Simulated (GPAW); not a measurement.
Crystal: ZrO2.

```
Zr O
1.0
     0.00000    2.54507    2.54507
     2.54507    0.00000    2.54507
     2.54507    2.54507    0.00000
Zr O
1 2
Direct
  0.00000 0.00000 0.00000
  0.75000 0.75000 0.75000
  0.25000 0.25000 0.25000
```

Measurements of this composition are mostly on another form, of space group No. 14.

- Program: GPAW 26.7.0
- Task: relaxation of cell and atoms
- Functional: revPBE
- Potentials or basis: the program's PAW data sets (release 1.2.1) made for this functional
- Cutoff: 800 eV
- Basis: pw
- k mesh: 9 × 9 × 9
- Occupations: fermi-dirac, width 0.05 eV
- Spin: no spin polarisation

At the start: pressure 5.5 GPa; volume 10.99 Å³/atom.

Task: How do energy, volume and symmetry change on relaxing?

Result: Over 12 steps the energy falls by 4.5 meV/atom and the volume is 11.25 Å³/atom (+2.4 %); space group Fm-3m (No. 225, to 0.05 Å).

Step by step:
```
step  energy change (eV)  largest force (eV/Å)  pressure (GPa)  volume (Å³)
   1              0.0000                0.0000            5.49        32.97
   2             -0.0039                0.0000            4.55        33.10
   3             -0.0094                0.0000            2.87        33.32
   4             -0.0131                0.0000            0.78        33.62
   5             -0.0128                0.0000           -1.36        33.94
   6             -0.0128                0.0000           -1.31        33.93
   7             -0.0130                0.0000           -1.20        33.92
   8             -0.0131                0.0000           -1.05        33.89
   9             -0.0132                0.0000           -0.86        33.86
  10             -0.0134                0.0000           -0.63        33.83
  11             -0.0135                0.0000           -0.37        33.79
  12             -0.0135                0.0000           -0.10        33.75
```

Final structure:
```cif
data_structure
_symmetry_space_group_name_H-M 'P 1'
_symmetry_Int_Tables_number 1
_cell_length_a 3.6274
_cell_length_b 3.6274
_cell_length_c 3.6274
_cell_angle_alpha 60.000
_cell_angle_beta 60.000
_cell_angle_gamma 60.000
_cell_volume 33.75
loop_
_atom_site_label
_atom_site_type_symbol
_atom_site_fract_x
_atom_site_fract_y
_atom_site_fract_z
_atom_site_occupancy
Zr1 Zr 0.00000 0.00000 0.00000 1
O1 O 0.75000 0.75000 0.75000 1
O2 O 0.25000 0.25000 0.25000 1
```

Caveat: the real-space grid changes only in steps as the cell moves.

The revPBE cell relaxation behind this (3 atoms in its input) took 3.7 min of wall time on one thread of Arm Neoverse V2. The host was shared with other jobs, which can slow a run.
